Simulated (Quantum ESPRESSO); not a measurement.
# Ta2Se (P4/nmm) in Quantum ESPRESSO: equation of state

Aim: energy against volume of Ta2Se in PBEsol, for its equilibrium volume and stiffness.

All numbers are computed with Quantum ESPRESSO 7.5; they aren't measurements. Logs are shortened: lines on timing, memory, paths and dates and some standing lists are left out, and cuts for length are marked.

**1. The structure**

It takes space group P4/nmm (No. 129, tetragonal). Conventional cell: a = 3.375 Å, b = 3.375 Å, c = 9.832 Å, α = 90.00°, β = 90.00°, γ = 90.00°. Ta (site symmetry 4mm) has 9 Ta at 2.83 to 3.17 Å and 1 Se at 2.84 Å as nearest neighbours. Ta (site symmetry 4mm) has 4 Se at 2.67 Å and 4 Ta at 2.90 Å as nearest neighbours. Around Se (site symmetry 4mm) lie 5 Ta at 2.67 to 2.84 Å.

**2. Single point, PBEsol, 17.55 Å³/atom**

pw.in

```
&CONTROL
  calculation = 'scf'
  prefix = 'pwscf'
  outdir = './tmp'
  pseudo_dir = './pseudo'
  tprnfor = .true.
  tstress = .true.
  disk_io = 'nowf'
/
&SYSTEM
  ibrav = 0
  nat = 6
  ntyp = 2
  ecutwfc = 56
  ecutrho = 448
  nbnd = 43
  occupations = 'smearing'
  smearing = 'fd'
  degauss = 0.00367493
/
&ELECTRONS
  conv_thr = 1.2d-09
  electron_maxstep = 120
  mixing_beta = 0.5
/
ATOMIC_SPECIES
Ta   180.9479 ta_pbesol_v1.uspp.F.UPF
Se    78.9710 se_pbesol_v1.uspp.F.UPF
CELL_PARAMETERS angstrom
   3.3061031169    0.0000000000    0.0000000000
   0.0000000000    3.3061031169    0.0000000000
   0.0000000000    0.0000000000    9.6312906209
ATOMIC_POSITIONS crystal
Ta     0.0000000000    0.5000000000    0.9224000000
Ta     0.5000000000    0.0000000000    0.0776000000
Ta     0.0000000000    0.5000000000    0.2447000000
Ta     0.5000000000    0.0000000000    0.7553000000
Se     0.0000000000    0.5000000000    0.6335000000
Se     0.5000000000    0.0000000000    0.3665000000
K_POINTS automatic
8 8 3 0 0 0
```

Potentials or basis: GBRV 1.5 PBEsol.

On the command line:

```console
$ OMP_NUM_THREADS=1 mpirun -n 2 pw.x -nk 2 -in pw.in > pw.out
```

pw.out:

```text
This program is part of the open-source Quantum ESPRESSO suite
     for quantum simulation of materials; please cite
         "P. Giannozzi et al., J. Phys.:Condens. Matter 21 395502 (2009);
         "P. Giannozzi et al., J. Phys.:Condens. Matter 29 465901 (2017);
         "P. Giannozzi et al., J. Chem. Phys. 152 154105 (2020);
     in publications or presentations arising from this work. More details at

     Message from routine setup:
     using ibrav=0 with symmetry is DISCOURAGED, use correct ibrav instead

     K-points division:     npool     =       2
     Subspace diagonalization in iterative solution of the eigenvalue problem:
     a serial algorithm will be used

     G-vector sticks info
     --------------------
     sticks:   dense  smooth     PW     G-vecs:    dense   smooth      PW
     Sum        1389     697    213               113671    40143    6603

     Using Slab Decomposition

     bravais-lattice index     =            0
     lattice parameter (alat)  =       6.2476  a.u.
     unit-cell volume          =     710.4179 (a.u.)^3
     number of atoms/cell      =            6
     number of atomic types    =            2
     number of electrons       =        64.00
     number of Kohn-Sham states=           43
     kinetic-energy cutoff     =      56.0000  Ry
     charge density cutoff     =     448.0000  Ry
     scf convergence threshold =      1.2E-09
     mixing beta               =       0.5000
     number of iterations used =            8  plain     mixing
     Exchange-correlation= SLA  PW   PSX  PSC
                           (   1   4  10   8   0   0   0)

     celldm(1)=   6.247629  celldm(2)=   0.000000  celldm(3)=   0.000000
     celldm(4)=   0.000000  celldm(5)=   0.000000  celldm(6)=   0.000000

     crystal axes: (cart. coord. in units of alat)
               a(1) = (   1.000000   0.000000   0.000000 )
               a(2) = (   0.000000   1.000000   0.000000 )
               a(3) = (   0.000000   0.000000   2.913185 )

     reciprocal axes: (cart. coord. in units 2 pi/alat)
               b(1) = (  1.000000  0.000000  0.000000 )
               b(2) = (  0.000000  1.000000  0.000000 )
               b(3) = (  0.000000  0.000000  0.343267 )

     PseudoPot. # 1 for Ta read from file:
     ta_pbesol_v1.uspp.F.UPF
     Pseudo is Ultrasoft + core correction, Zval = 13.0
     Generated by new atomic code, or converted to UPF format
     Using radial grid of  921 points,  7 beta functions with:
                l(1) =   0
                l(2) =   0
                l(3) =   1
                l(4) =   1
                l(5) =   2
                l(6) =   2
                l(7) =   3
     Q(r) pseudized with  6 coefficients,  rinner =    1.300   1.300   1.300
                                                       1.300   1.300   1.300
                                                       1.300

     PseudoPot. # 2 for Se read from file:
     se_pbesol_v1.uspp.F.UPF
     Pseudo is Ultrasoft + core correction, Zval =  6.0
     Generated by new atomic code, or converted to UPF format
     Using radial grid of  877 points,  6 beta functions with:
                l(1) =   0
                l(2) =   0
                l(3) =   1
                l(4) =   1
                l(5) =   2
                l(6) =   2
     Q(r) pseudized with  8 coefficients,  rinner =    1.300   1.300   1.300
                                                       1.300   1.300

     atomic species   valence    mass     pseudopotential
     Ta               13.00   180.94790     Ta( 1.00)
     Se                6.00    78.97100     Se( 1.00)

     16 Sym. Ops., with inversion, found ( 8 have fractional translation)

   Cartesian axes

     site n.     atom                  positions (alat units)
         1        Ta     tau(   1) = (   0.0000000   0.5000000   2.6871220  )
         2        Ta     tau(   2) = (   0.5000000   0.0000000   0.2260632  )
         3        Ta     tau(   3) = (   0.0000000   0.5000000   0.7128564  )
         4        Ta     tau(   4) = (   0.5000000   0.0000000   2.2003288  )
         5        Se     tau(   5) = (   0.0000000   0.5000000   1.8455028  )
         6        Se     tau(   6) = (   0.5000000   0.0000000   1.0676824  )

     number of k points=    30  Fermi-Dirac smearing, width (Ry)=  0.0037
                       cart. coord. in units 2pi/alat
        k(    1) = (   0.0000000   0.0000000   0.0000000), wk =   0.0104167
        k(    2) = (   0.0000000   0.0000000   0.1144223), wk =   0.0208333
        k(    3) = (   0.0000000   0.1250000   0.0000000), wk =   0.0416667
        k(    4) = (   0.0000000   0.1250000   0.1144223), wk =   0.0833333
        k(    5) = (   0.0000000   0.2500000   0.0000000), wk =   0.0416667
        k(    6) = (   0.0000000   0.2500000   0.1144223), wk =   0.0833333
[... 22 lines left out ...]
        k(   29) = (  -0.5000000  -0.5000000   0.0000000), wk =   0.0104167
        k(   30) = (  -0.5000000  -0.5000000   0.1144223), wk =   0.0208333

     Dense  grid:   113671 G-vectors     FFT dimensions: (  48,  48, 125)

     Smooth grid:    40143 G-vectors     FFT dimensions: (  30,  30,  90)

     Initial potential from superposition of free atoms

     starting charge      63.9958, renormalised to      64.0000

     negative rho (up, down):  3.701E-01 0.000E+00
     Starting wfcs are   60 randomized atomic wfcs

     Self-consistent Calculation

     iteration #  1     ecut=    56.00 Ry     beta= 0.50
     Davidson diagonalization with overlap
     ethr =  1.00E-02,  avg # of iterations =  2.0

     negative rho (up, down):  3.804E-01 0.000E+00

     total energy              =    -652.31665440 Ry
     estimated scf accuracy    <       2.44081797 Ry

     iteration #  2     ecut=    56.00 Ry     beta= 0.50
     Davidson diagonalization with overlap
     ethr =  3.81E-03,  avg # of iterations =  4.7

     negative rho (up, down):  3.806E-01 0.000E+00

     total energy              =    -649.53926000 Ry
     estimated scf accuracy    <      66.17976838 Ry

     iteration #  3     ecut=    56.00 Ry     beta= 0.50
     Davidson diagonalization with overlap
     ethr =  3.81E-03,  avg # of iterations =  4.9

     negative rho (up, down):  3.827E-01 0.000E+00

     total energy              =    -653.82618633 Ry
     estimated scf accuracy    <       0.07214118 Ry

     iteration #  4     ecut=    56.00 Ry     beta= 0.50
     Davidson diagonalization with overlap
     ethr =  1.13E-04,  avg # of iterations =  7.0
[... 55 lines left out ...]
     negative rho (up, down):  3.913E-01 0.000E+00

     total energy              =    -653.82825744 Ry
     estimated scf accuracy    <       0.00000003 Ry

     iteration # 11     ecut=    56.00 Ry     beta= 0.50
     Davidson diagonalization with overlap
     ethr =  5.47E-11,  avg # of iterations =  3.6

     negative rho (up, down):  3.913E-01 0.000E+00

     total energy              =    -653.82825745 Ry
     estimated scf accuracy    <          1.8E-09 Ry

     iteration # 12     ecut=    56.00 Ry     beta= 0.50
     Davidson diagonalization with overlap
     ethr =  2.88E-12,  avg # of iterations =  4.3

     negative rho (up, down):  3.913E-01 0.000E+00

     End of self-consistent calculation

          k = 0.0000 0.0000 0.0000 (  5075 PWs)   bands (ev):

   -51.2838 -51.2823 -50.4294 -50.2847 -17.8798 -17.8798 -17.8489 -17.8489
   -17.8247 -17.7610 -17.2415 -17.0231 -17.0231 -16.7452 -16.4718 -16.4718
     0.8559   1.5850   8.7472  11.0098  11.3766  12.4036  12.7264  13.4013
    13.7088  13.7088  14.3113  14.3113  15.5101  16.7884  17.1098  17.1098
    17.3888  17.3888  17.6655  18.3242  18.7745  19.0603  19.5283  19.6691
    19.6691  19.7882  20.8116

          k = 0.0000 0.0000 0.1144 (  5084 PWs)   bands (ev):

   -51.2838 -51.2823 -50.4294 -50.2847 -17.8797 -17.8797 -17.8490 -17.8490
   -17.8254 -17.7602 -17.2415 -17.0231 -17.0231 -16.7453 -16.4718 -16.4718
     0.8779   1.5552   9.0559   9.9955  12.2695  12.4114  12.7411  13.3786
    13.7161  13.7161  14.3014  14.3014  15.5496  16.7900  17.1085  17.1085
    17.3735  17.3735  17.6613  18.0574  18.1927  18.9840  19.5337  19.7661
    19.7661  20.0867  20.6927

          k = 0.0000 0.1250 0.0000 (  5043 PWs)   bands (ev):

   -51.2820 -51.2807 -50.4234 -50.2896 -17.9141 -17.9112 -17.8664 -17.8423
   -17.8406 -17.7586 -17.2221 -17.0674 -17.0093 -16.7000 -16.4971 -16.4963
     1.0157   1.7216   9.0041  11.1380  11.2110  12.3286  12.6969  12.8330
    13.5922  13.7172  14.1101  14.4086  15.7859  16.5310  16.5491  16.9475
    17.1153  17.2727  17.6830  18.7126  18.7473  18.7958  19.4479  19.7434
    19.8862  20.6824  21.1133

          k = 0.0000 0.1250 0.1144 (  5066 PWs)   bands (ev):

   -51.2820 -51.2807 -50.4234 -50.2896 -17.9141 -17.9112 -17.8664 -17.8429
   -17.8406 -17.7578 -17.2220 -17.0675 -17.0093 -16.7001 -16.4971 -16.4963
     1.0344   1.6969   9.2832  10.1158  12.0486  12.4812  12.6680  12.7511
    13.6131  13.8433  14.0783  14.2097  15.9171  16.5318  16.6044  16.8176
    17.0452  17.2222  17.9377  18.2888  18.7231  18.8699  19.4265  19.6690
    20.0510  20.6060  20.6155
[... 192 lines left out ...]
   -51.2660 -51.2658 -50.3581 -50.3368 -18.1105 -18.0801 -18.0692 -18.0466
   -17.7541 -17.7328 -17.2898 -17.2261 -16.9729 -16.8747 -16.5442 -16.5055
     2.5556   2.7150   9.9332  10.4541  10.8298  11.2607  11.6420  12.1592
    13.8382  13.9228  14.2273  14.7164  14.9889  15.0334  15.5073  15.9175
    17.4544  17.9188  19.3991  19.5531  19.9833  20.1852  20.3382  20.6830
    21.2675  21.3277  21.3981

          k = 0.3750-0.5000 0.0000 (  5002 PWs)   bands (ev):

   -51.2647 -51.2647 -50.3464 -50.3464 -18.1277 -18.1277 -18.0649 -18.0649
   -17.7240 -17.7240 -17.2626 -17.2626 -16.9536 -16.9536 -16.5193 -16.5193
     2.7172   2.7172  10.0854  10.0854  10.9837  10.9837  12.0139  12.0139
    13.5541  13.5541  14.4809  14.4809  15.0466  15.0466  16.0961  16.0961
    18.1381  18.1381  19.7790  19.7790  20.2830  20.2830  20.5053  20.5053
    21.1153  21.1153  21.4368

          k = 0.3750-0.5000 0.1144 (  5008 PWs)   bands (ev):

   -51.2647 -51.2647 -50.3464 -50.3464 -18.1277 -18.1277 -18.0649 -18.0649
   -17.7240 -17.7240 -17.2626 -17.2626 -16.9536 -16.9536 -16.5193 -16.5193
     2.7183   2.7183  10.0503  10.0503  11.0168  11.0168  11.9211  11.9211
    13.7611  13.7611  14.4878  14.4878  15.0722  15.0722  16.1276  16.1276
    17.7998  17.7998  19.8533  19.8533  20.1662  20.1662  20.3940  20.3940
    21.0923  21.0924  21.4463

          k =-0.5000-0.5000 0.0000 (  4996 PWs)   bands (ev):

   -51.2635 -51.2635 -50.3452 -50.3452 -18.1509 -18.1509 -18.0803 -18.0803
   -17.6985 -17.6985 -17.2584 -17.2584 -17.0016 -17.0016 -16.5109 -16.5109
     2.7746   2.7746  10.1748  10.1748  11.0353  11.0353  11.6878  11.6878
    13.3063  13.3063  14.8798  14.8798  14.8990  14.8990  16.7053  16.7053
    18.3352  18.3352  19.9706  19.9706  20.4962  20.4962  20.8007  20.8007
    21.0364  21.0364  21.1411

          k =-0.5000-0.5000 0.1144 (  5012 PWs)   bands (ev):

   -51.2635 -51.2635 -50.3452 -50.3452 -18.1508 -18.1508 -18.0804 -18.0804
   -17.6985 -17.6985 -17.2584 -17.2584 -17.0016 -17.0016 -16.5109 -16.5109
     2.7756   2.7756  10.1776  10.1776  11.0299  11.0299  11.5438  11.5438
    13.6165  13.6165  14.8771  14.8771  14.9014  14.9014  16.7361  16.7361
    17.8924  17.8924  20.0015  20.0016  20.4962  20.4962  20.5854  20.5855
    20.8531  20.8531  21.5150

     the Fermi energy is    16.9737 ev

!    total energy              =    -653.82825745 Ry
     estimated scf accuracy    <          4.7E-11 Ry
     smearing contrib. (-TS)   =      -0.00186118 Ry
     internal energy E=F+TS    =    -653.82639627 Ry

     The total energy is F=E-TS. E is the sum of the following terms:
     one-electron contribution =    -193.47958550 Ry
     hartree contribution      =     128.66024387 Ry
     xc contribution           =    -227.53776758 Ry
     ewald contribution        =    -361.46928706 Ry

     convergence has been achieved in  12 iterations

     negative rho (up, down):  3.913E-01 0.000E+00

     Forces acting on atoms (cartesian axes, Ry/au):

     atom    1 type  1   force =     0.00000000    0.00000000    0.00897081
     atom    2 type  1   force =     0.00000000    0.00000000   -0.00897081
     atom    3 type  1   force =     0.00000000    0.00000000    0.00499568
     atom    4 type  1   force =     0.00000000    0.00000000   -0.00499568
     atom    5 type  2   force =     0.00000000    0.00000000   -0.02218865
     atom    6 type  2   force =     0.00000000    0.00000000    0.02218865

     Total force =     0.034577     Total SCF correction =     0.000044

     Computing stress (Cartesian axis) and pressure

     negative rho (up, down):  3.913E-01 0.000E+00
          total   stress  (Ry/bohr**3)                   (kbar)     P=       87.92
   0.00063019   0.00000000   0.00000000           92.70        0.00        0.00
   0.00000000   0.00063019   0.00000000            0.00       92.70        0.00
   0.00000000   0.00000000   0.00053270            0.00        0.00       78.36

=------------------------------------------------------------------------------=
   JOB DONE.
=------------------------------------------------------------------------------=
```

It took 87 s on 2 MPI ranks of Arm Neoverse V2, shared host; peak memory 0.98 GiB.

Results:

| Quantity | Value |
| --- | --- |
| Free energy | -8895.7866 eV |
| Pressure | 8.8 GPa |
| Largest force | 0.570 eV/Å |
| Band gap on the k mesh | none (metal or under the smearing width) |

**3. Single point, PBEsol, 17.92 Å³/atom**

Changes to pw.in since step 2:

```diff
@@ -29,5 +29,5 @@
 CELL_PARAMETERS angstrom
-   3.3061031169    0.0000000000    0.0000000000
-   0.0000000000    3.3061031169    0.0000000000
-   0.0000000000    0.0000000000    9.6312906209
+   3.3293863003    0.0000000000    0.0000000000
+   0.0000000000    3.3293863003    0.0000000000
+   0.0000000000    0.0000000000    9.6991188459
 ATOMIC_POSITIONS crystal
```

Potentials or basis: GBRV 1.5 PBEsol.

On the command line:

```console
$ OMP_NUM_THREADS=1 mpirun -n 2 pw.x -nk 2 -in pw.in > pw.out
```

Wall time 89 s (2 MPI ranks of Arm Neoverse V2, shared host); peak memory 1 GiB.

Results (log left out):

```yaml
Free_energy: -8895.8791 eV
Pressure: 4.5 GPa
Largest_force: 0.325 eV/Å
Band_gap_on_the_k_mesh: none (metal or under the smearing width)
```

**4. Single point, PBEsol, 18.29 Å³/atom**

Changes to pw.in since step 3:

```diff
@@ -29,5 +29,5 @@
 CELL_PARAMETERS angstrom
-   3.3293863003    0.0000000000    0.0000000000
-   0.0000000000    3.3293863003    0.0000000000
-   0.0000000000    0.0000000000    9.6991188459
+   3.3523483108    0.0000000000    0.0000000000
+   0.0000000000    3.3523483108    0.0000000000
+   0.0000000000    0.0000000000    9.7660114345
 ATOMIC_POSITIONS crystal
```

On the command line:

```console
$ OMP_NUM_THREADS=1 mpirun -n 2 pw.x -nk 2 -in pw.in > pw.out
```

It took 79 s on 2 MPI ranks of Arm Neoverse V2, shared host; peak memory 1 GiB.

It converged, with:

- Free energy: -8895.9139 eV
- Pressure: 0.6 GPa
- Largest force: 0.165 eV/Å
- Band gap on the k mesh: none (metal or under the smearing width)

**5. Single point, PBEsol, 18.67 Å³/atom**

Changes to pw.in since step 4:

```diff
@@ -29,5 +29,5 @@
 CELL_PARAMETERS angstrom
-   3.3523483108    0.0000000000    0.0000000000
-   0.0000000000    3.3523483108    0.0000000000
-   0.0000000000    0.0000000000    9.7660114345
+   3.3750000000    0.0000000000    0.0000000000
+   0.0000000000    3.3750000000    0.0000000000
+   0.0000000000    0.0000000000    9.8320000000
 ATOMIC_POSITIONS crystal
```

On the command line:

```console
$ OMP_NUM_THREADS=1 mpirun -n 2 pw.x -nk 2 -in pw.in > pw.out
```

Wall time 81 s (2 MPI ranks of Arm Neoverse V2, shared host); peak memory 1 GiB.

Results (log left out):

```yaml
Free_energy: -8895.8970 eV
Pressure: -3.0 GPa
Largest_force: 0.183 eV/Å
Band_gap_on_the_k_mesh: none (metal or under the smearing width)
```

**6. Single point, PBEsol, 19.04 Å³/atom**

Changes to pw.in since step 5:

```diff
@@ -29,5 +29,5 @@
 CELL_PARAMETERS angstrom
-   3.3750000000    0.0000000000    0.0000000000
-   0.0000000000    3.3750000000    0.0000000000
-   0.0000000000    0.0000000000    9.8320000000
+   3.3973516448    0.0000000000    0.0000000000
+   0.0000000000    3.3973516448    0.0000000000
+   0.0000000000    0.0000000000    9.8971144804
 ATOMIC_POSITIONS crystal
```

Potentials or basis: GBRV 1.5 PBEsol.

On the command line:

```console
$ OMP_NUM_THREADS=1 mpirun -n 2 pw.x -nk 2 -in pw.in > pw.out
```

It took 83 s on 2 MPI ranks of Arm Neoverse V2, shared host; peak memory 1.1 GiB.

Results (log left out):

- Free energy: -8895.8336 eV
- Pressure: -6.1 GPa
- Largest force: 0.297 eV/Å
- Band gap on the k mesh: none (metal or under the smearing width)

**7. Single point, PBEsol, 19.41 Å³/atom**

Changes to pw.in since step 6:

```diff
@@ -29,5 +29,5 @@
 CELL_PARAMETERS angstrom
-   3.3973516448    0.0000000000    0.0000000000
-   0.0000000000    3.3973516448    0.0000000000
-   0.0000000000    0.0000000000    9.8971144804
+   3.4194129879    0.0000000000    0.0000000000
+   0.0000000000    3.4194129879    0.0000000000
+   0.0000000000    0.0000000000    9.9613832584
 ATOMIC_POSITIONS crystal
```

On the command line:

```console
$ OMP_NUM_THREADS=1 mpirun -n 2 pw.x -nk 2 -in pw.in > pw.out
```

Wall time 83 s (2 MPI ranks of Arm Neoverse V2, shared host); peak memory 1.1 GiB.

The run converged. Its results:

```yaml
Free_energy: -8895.7282 eV
Pressure: -9.0 GPa
Largest_force: 0.473 eV/Å
Band_gap_on_the_k_mesh: none (metal or under the smearing width)
```

**8. Single point, PBEsol, 19.79 Å³/atom**

Changes to pw.in since step 7:

```diff
@@ -29,5 +29,5 @@
 CELL_PARAMETERS angstrom
-   3.4194129879    0.0000000000    0.0000000000
-   0.0000000000    3.4194129879    0.0000000000
-   0.0000000000    0.0000000000    9.9613832584
+   3.4411932757    0.0000000000    0.0000000000
+   0.0000000000    3.4411932757    0.0000000000
+   0.0000000000    0.0000000000   10.0248332701
 ATOMIC_POSITIONS crystal
```

On the command line:

```console
$ OMP_NUM_THREADS=1 mpirun -n 2 pw.x -nk 2 -in pw.in > pw.out
```

Wall time 86 s (2 MPI ranks of Arm Neoverse V2, shared host); peak memory 1.1 GiB.

Results (log left out):

```
Free energy            : -8895.5851 eV
Pressure               : -11.5 GPa
Largest force          : 0.634 eV/Å
Band gap on the k mesh : none (metal or under the smearing width)
```

**9. Equation of state, PBEsol**

Potentials or basis: GBRV 1.5 PBEsol.

No new run: the results of the series are fitted here.

Results:

```yaml
Equilibrium_volume: 18.35 Å³/atom
Bulk_modulus_at_fixed_shape_and_positions: 179 GPa
Pressure_derivative_of_the_bulk_modulus: 4.2
```

Energy against volume, from the lowest point:
```csv
volume (Å³/atom),energy (meV/atom)
17.546,21.22
17.919,5.81
18.292,0.00
18.665,2.82
19.039,13.40
19.412,30.96
19.785,54.81
```

Caveat: the cell was scaled at fixed shape and fractional positions, which overstates the stiffness of a crystal with free parameters, most of all of layers and chains.
